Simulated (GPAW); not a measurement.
Runs of GPAW 26.7.0 on CrN. The structure is cubic, space group F-43m (No. 216). The conventional cell has a = 4.400 Å, b = 4.400 Å, c = 4.400 Å, α = 90.00°, β = 90.00°, γ = 90.00°. Around Cr (site symmetry -43m) lie 4 N at 1.91 Å. Around N (site symmetry -43m) lie 4 Cr at 1.91 Å. The cell comes from a database or a generator and needn't be the stable form of this composition.

```tsv
task	level	potentials or basis	cell	optimizer	fmax	max steps	convergence	target pressure	gap on the mesh (eV)	pressure (GPa)	moment (μB)
relaxation of cell and atoms	PBEsol	PAW data sets generated in the run's folder for this functional, pw	relaxed	BFGS	0.02 eV/Å	60	density=1e-05 forces=0.0001	-	none	0.0	1.82
relaxation of cell and atoms	PBEsol	PAW data sets generated in the run's folder for this functional, pw	relaxed to 5 GPa	BFGS	0.02 eV/Å	60	density=1e-05 forces=0.0001	5 GPa	none	4.8	(a)
relaxation of cell and atoms	PBEsol	PAW data sets generated in the run's folder for this functional, pw	relaxed to 10 GPa	BFGS	0.02 eV/Å	60	density=1e-05 forces=0.0001	10 GPa	none	10.0	1.61
relaxation of cell and atoms	PBEsol	PAW data sets generated in the run's folder for this functional, pw	relaxed to 30 GPa	BFGS	0.02 eV/Å	60	density=1e-05 forces=0.0001	30 GPa	none	29.7	1.10
relaxation of cell and atoms	PBEsol	PAW data sets generated in the run's folder for this functional, pw	relaxed to 2 GPa	BFGS	0.02 eV/Å	60	density=1e-05 forces=0.0001	2 GPa	none	2.0	1.79
relaxation of cell and atoms	PBEsol	PAW data sets generated in the run's folder for this functional, pw	relaxed to 20 GPa	BFGS	0.02 eV/Å	60	density=1e-05 forces=0.0001	20 GPa	none	19.8	(b)
```

Alike in all rows: spin collinear, ferromagnetic start; k mesh 10 × 10 × 10; cutoff (eV) 800; smearing fermi-dirac 0.05 eV.

Estimate the missing entries.

(a) 1.72; (b) 1.36.

Caveats: each step starts from the last one's moments, so a moment once lost doesn't come back; the real-space grid changes only in steps as the cell moves; a cell with one magnetic atom can't hold antiferromagnetic order, which such compounds often take.

A gap of «none» marks a metal or a gap under the smearing width.

Time and hardware: 6 timed runs behind this (PBEsol cell relaxation; inputs of 2 atoms) took 91 s to 1.8 min of wall time each (median 1.7 min), on one thread of Arm Neoverse V2. The hosts were shared with other jobs, which can slow a run.
